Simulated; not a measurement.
This script for a convergence test of the k-point mesh of KClO₃, space group R3m with the program's Python interface holds a mistake.

Input file `kclo3.extxyz`:
```text
5
Lattice="2.89229102 1.669865 2.66547042 -2.89229102 1.669865 2.66547042 0.0 -3.33973 2.66547042" Properties=species:S:1:pos:R:3 pbc="T T T"
K     0.00000000    0.00000000    0.00000000
Cl    0.00000000    0.00000000    3.99820563
O     0.00000000    1.66986500    3.66502183
O    -1.44614551   -0.83493250    3.66502183
O     1.44614551   -0.83493250    3.66502183
```

Script `kclo3_kconv.py`:
```python
'''k-point test for KClO3.'''

import csv
import logging
import sys

import dft as az

logging.basicConfig(stream=sys.stdout, format='%(levelname)s %(message)s')
log = logging.getLogger('calc')
log.setLevel(logging.INFO)

FILLING = 'Fermi-Dirac'
SIGMA = 0.15
CUTOFF = 80
FUNCTIONAL = 'PBEsol'
MAX_SCF = 55


def main() -> None:
    structure = az.Crystal.from_extxyz('kclo3.extxyz')

    job = (
        structure.calculation()
        .occupations(FILLING, width=SIGMA)
        .basis(CUTOFF)
        .functional(FUNCTIONAL)
        .scf(max_iterations=MAX_SCF)
        .forces()
        .stress()
    )

    rows = []
    for value in [(2, 2, 2), (3, 3, 3), (4, 4, 4), (5, 5, 5), (7, 7, 7)]:
        rep = job.kpoints(mesh=value).run(threads=1).report
        rows.append((value, rep['free_energy_ev'] / len(rep['lattice']['sites']), rep['n_iterations'], sum(rep['stress_gpa'][i][i] for i in range(3)) / 3, max(abs(f) for row in rep['forces_ev_ang'] for f in row), rep['n_kpoints']))

    with open('kconv.csv', 'w', newline='') as handle:
        writer = csv.writer(handle)
        writer.writerow(['mesh', 'F/atom (eV)', 'iterations', 'P (GPa)', 'max component (eV/A)', 'k-points'])
        writer.writerows([round(v, 5) if isinstance(v, float) else v for v in row] for row in rows)

    # differences from the last row
    for row in rows[:-1]:
        shift = 1000 * (row[1] - rows[-1][1])
        log.info(f'{row[0]}: {shift:+.2f} meV/atom' + ('  (within 1 meV)' if abs(shift) < 1 else ''))


if __name__ == '__main__':
    main()
```

```console
$ python kclo3_kconv.py
DeckWarning: basis.ecutwfc = 80 eV is below the records' recommended 420 eV, and the density's cutoff is lower with it unless basis.ecutrho_ratio is high enough to keep the records' density cutoff: compare with a run at a higher cutoff
INFO (2, 2, 2): -1709.91 meV/atom
INFO (3, 3, 3): -361.65 meV/atom
INFO (4, 4, 4): -15.38 meV/atom
INFO (5, 5, 5): +38.39 meV/atom
```
(Warnings from the package without file and line.)

No error stopped it. What is wrong with the input all the same?

The fault: the plane-wave cutoff is far below what the potentials need. The change:

```diff
--- before
+++ after
@@ -14,3 +14,3 @@
 SIGMA = 0.15
-CUTOFF = 80
+CUTOFF = 550
 FUNCTIONAL = 'PBEsol'
```

With that change:

`python kclo3_kconv.py` gives:
```text
INFO (2, 2, 2): +25.25 meV/atom
INFO (3, 3, 3): -1.79 meV/atom
INFO (4, 4, 4): +0.19 meV/atom  (within 1 meV)
INFO (5, 5, 5): -0.02 meV/atom  (within 1 meV)
```

`kconv.csv`, as written:
```csv
mesh,F/atom (eV),iterations,P (GPa),max component (eV/A),k-points
"(2, 2, 2)",-850.56962,7,-5.16307,4.25393,4
"(3, 3, 3)",-850.59667,7,-5.99249,4.17634,6
"(4, 4, 4)",-850.59469,7,-5.89905,4.18011,13
"(5, 5, 5)",-850.5949,7,-5.91127,4.1796,19
"(7, 7, 7)",-850.59488,7,-5.90979,4.1796,44
```

Reading the output:
- Of the deposited cell: the entry's cell lengths or inner coordinates differ somewhat from later room-temperature determinations.
- Pressure is positive in compression.
- At these settings the cell as given stands under about -6 GPa, so it isn't at this functional's equilibrium volume.
- The starting cell is as deposited in a crystallographic database; the results hold for this polymorph, which needn't be the stable one.
- Shifts are counted from the finest mesh, which is itself no proven limit.
- Timing: 22 s on 1 thread of Arm Neoverse V1 (shared host), peak memory 0.43 GiB.
